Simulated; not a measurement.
## YPd$_{3}$: pressure against volume

YPd$_{3}$, Pm-3m, a = 4.095 Å. The structure is a COD entry; whether it is the stable form wasn't checked. The program: r2SCAN, PAW, 500 eV, Γ-centred 10×10×10 mesh on 4 atoms, Gaussian smearing 0.10 eV; no spin polarisation. Symmetry fixes shape and atoms, so the cell is only scaled; pressure is positive in compression.

| V (Å³/atom) | P (GPa) |
| --- | --- |
| 16.136 | 9.86 |
| 16.651 | ? |
| 17.166 | 0.01 |
| 17.681 | -3.76 |
| 18.196 | -6.93 |

**Question.** Take V0 = 17.166 Å³/atom, count pressures from its P0 = 0.01 GPa, fit the third-order Birch–Murnaghan form to the other rows, and predict the missing pressure.

**Answer.** With the Eulerian strain f = ½[(V0/V)^(2/3) − 1] and y = (P − P0)/[3f(1 + 2f)^(5/2)], the form is the line y = B0 + 1.5 B0 (B0′ − 4) f. Rows (f, y): 0.02106, 140.6; -0.00976, 135.3; -0.01905, 133.8. Means f = -0.002583, y = 136.57; Σ(Δf)² = 0.0008817, ΣΔfΔy = 0.1500; the slope is their ratio. y = 137.0 + 170.1 f GPa, so B0 = 137.0 GPa and B0′ = 4 + 2 × (170.1)/(3 × 137.0) = 4.83. At V = 16.651, f = 0.01026, y = 138.75 and P = 4.50 GPa. The run gave 4.51 GPa, so the fit is 0.01 GPa too low, a small miss on the scale of the series.

Cost: 5 runs of about 2.7 core-minutes in all, on Arm Neoverse V1 (shared hosts).